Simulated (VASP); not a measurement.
**LaCu2 under changes of volume**

One of the cells (21.229 Å³/atom); the others are scaled copies at fixed shape and fractional positions:

```
La Cu
1.0
     4.37378    0.00000    0.00000
    -2.18689    3.78780    0.00000
     0.00000    0.00000    3.84429
La Cu
1 2
Direct
  0.00000 0.00000 0.00000
  0.66667 0.33333 0.50000
  0.33333 0.66667 0.50000
```

```yaml
Program: VASP 6.6.1
Functional: PBE
Potentials_or_basis: VASP PAW PBE potentials, release 64 (La, Cu)
Cutoff: 520 eV
k_mesh: 7 × 7 × 7
Occupations: fermi-dirac, width 0.05 eV
Spin: no spin polarisation
```

| volume (Å³/atom) | energy over the lowest point (meV/atom) | pressure (GPa) |
| --- | --- | --- |
| 19.564 | 24.42 | 5.6 |
| 19.981 | 11.96 | 3.8 |
| 20.397 | ? | ? |
| 21.229 | 0.00 | -0.7 |
| 21.646 | 3.17 | -1.9 |
| 22.062 | 9.37 | -3.0 |

**Question.** What does the run at 20.397 Å³/atom give?

**Answer.** Energy over the lowest point 4.02 meV/atom; pressure 2.2 GPa.

Worked out: A Birch-Murnaghan fit of order 3 (a polynomial in V^(-2/3)) to the other rows has its minimum at 21.04 Å³/atom with B0 = V·E''(V) = 68 GPa and B' = 4.0 at fixed shape and positions, which overstates the stiffness. It gives 4.03 meV/atom at 20.397 Å³/atom, against the run's 4.02, and -dE/dV = 2.2 GPa, against 2.2.

Energies are extrapolated to zero smearing.

Cost: 6 timed runs behind this (PBE equation of state; inputs of 3 atoms) took 50 to 82 s of wall time each (median 68 s), on one MPI rank of Intel Xeon Platinum 8488C (Sapphire Rapids). Launch command: `mpirun -np 1 vasp_std > vasp.out`. The hosts were shared, so the times are rough.
